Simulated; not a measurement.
# N, one structure, two calculations

Cell: a Materials Project structure (computed, not necessarily an observed phase), atoms as given.

Space group R-3c:H (No. 167); a = 9.8617, c = 13.2075 Å, γ = 120.00°.

```csv
site,Wyckoff,site symmetry,x,y,z
N1,36f,1,0.1180,0.7198,0.4406
N4,12c,3.,0.0000,0.0000,0.9581
```

One atom of each set is listed; the run and its k-mesh use a cell of 16 atoms with edges of 7.20, 7.20, 7.20 Å.

First run. Computed with an electronic-structure code: DFT, PBE, plane waves and PAW, scalar-relativistic, 420 eV cutoff, Γ-centred 5×5×5 k-points, Fermi–Dirac smearing 0.05 eV.

```csv
site,V_zz (10²¹ V/m²),η
N1,-10.87,0.00
N4,-10.84,0.00
```

Second run. The same atoms and settings, except that the functional is r2SCAN and the cutoff is 500 eV.

(1) Given the first result, estimate the second.

## Answers

(1) 

```json
{"site": "N1", "V_zz": "-11.28", "η": "0.00", "change of V_zz": "-0.41"}
{"site": "N4", "V_zz": "-11.24", "η": "0.00", "change of V_zz": "-0.40"}
```

The largest change of V_zz is on N1, from -10.87 to -11.28. In per cent, |V_zz| changes by +4 on N (all sites that start above 0.5).

For the first run: The largest force is 0.6 eV/Å, so the atoms aren't at the calculated equilibrium and relaxing them would move these values.
For the second run: The largest force is 1.8 eV/Å, so the atoms aren't at the calculated equilibrium and relaxing them would move these values.

Timing: of two timed runs behind this (inputs of 16 atoms), the shorter took 30 s of wall time and the longer 76 s, on one thread of Arm Neoverse V1. Launch command: `dft run input.yaml --threads 1 --pin off --max-ram 2560MiB --backend cpu --events-out ev --progress --plain --runs-dir out`. The hosts were shared with other jobs. The program was a development build.
